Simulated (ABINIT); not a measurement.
Crystal: BaO.

```xyz
2
Lattice="0.0000 2.7500 2.7500 2.7500 0.0000 2.7500 2.7500 2.7500 0.0000" Properties=species:S:1:pos:R:3 pbc="T T T"
Ba    0.0000    0.0000    0.0000
O     2.7500    2.7500    2.7500
```

Base run:

| Property | Result |
| --- | --- |
| Program | ABINIT 10.8.3 (patched build) |
| Functional | RPBE |
| Potentials or basis | JTH PAW PBE v2.0 |
| Cutoff | 762 eV |
| k mesh | 8 × 8 × 8 |
| Occupations | fermi-dirac, width 0.05 eV |
| Spin | no spin polarisation |

Its results: band gap on the k mesh 2.04 eV, direct; pressure 6.8 GPa.

Task: After a change of settings the same cell gave: band gap on the k mesh 1.82 eV, direct; pressure 0.7 GPa. Which change was it?
A. functional from RPBE to LDA
B. functional from RPBE to PW91
C. functional from RPBE to WC
D. functional from RPBE to revPBE

Result: C.

WC binds more tightly than RPBE, so the same cell stands under less pressure.

Caveats: this set's barium file shifts pressures by 1.5 GPa and gaps by 0.1 eV against other sets; the PAW data sets were made with another functional, which shifts forces and pressure a little; spin-orbit coupling is left out, which moves the levels of the heavy elements.

Runs at the PBE level aren't shown here.

Cost: 8 timed runs behind this (inputs of 2 atoms) took 19 to 43 s of wall time each (median 33 s), on one thread of Intel Xeon Platinum 8488C (Sapphire Rapids). For example: LDA single point, 19 s; WC single point, 29 s; revPBE single point, 29 s; PW91 single point, 33 s; RPBE single point, 39 s. This isn't a like-for-like benchmark. The hosts were shared, so the times are rough.
